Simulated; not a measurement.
Crystal: NiS2.

```
Ni S
1.0
     1.65674    0.95652    6.14582
    -1.65674    0.95652    6.14582
     0.00000   -1.91303    6.14582
Ni S
1 2
Direct
  0.00000 0.00000 0.00000
  0.39734 0.39734 0.39734
  0.60266 0.60266 0.60266
```

Measurements of this composition are mostly on another form, of space group No. 205.

Program: an electronic-structure code. Alike in all runs: task projected density of states; level r2SCAN+U; potentials or basis built-in PAW; spin collinear, ferromagnetic start; cell as given; k mesh 9 × 9 × 9; cutoff (eV) 500; smearing fermi-dirac 0.05 eV.

Order these runs on this cell by their pressure, lowest first.
A. U Ni d U = 3 eV
B. U Ni d U = 8 eV
C. U Ni d U = 6 eV

A (0.2 GPa), C (5.7 GPa), B (9.8 GPa).

Caveats: the magnetic or orbital state may not be the lowest; the PAW data sets come from PBE, with cores solved anew for the run's functional, which leaves a small shift of forces and pressure; the density of states is complete only up to the lowest level of the last band computed; the starting moments weren't kept; odd divisions of the mesh miss points on the zone boundary, where band edges often lie, so the gap on the mesh can be too wide (some runs); forces of over 1 eV/Å show positions far from the minimum, so gaps and moduli don't describe the material at rest (some runs).

Timing: 3 timed runs behind this (inputs of 3 atoms) took 16 s to 1.9 min of wall time each, on 2 threads of AMD EPYC 9R45 (Zen 5). Launch command: `dft run input.yaml --threads 2 --pin off --max-ram 5632MiB --backend cpu --events-out ev --progress --plain --runs-dir out`. The hosts were shared, and the program was a development build.
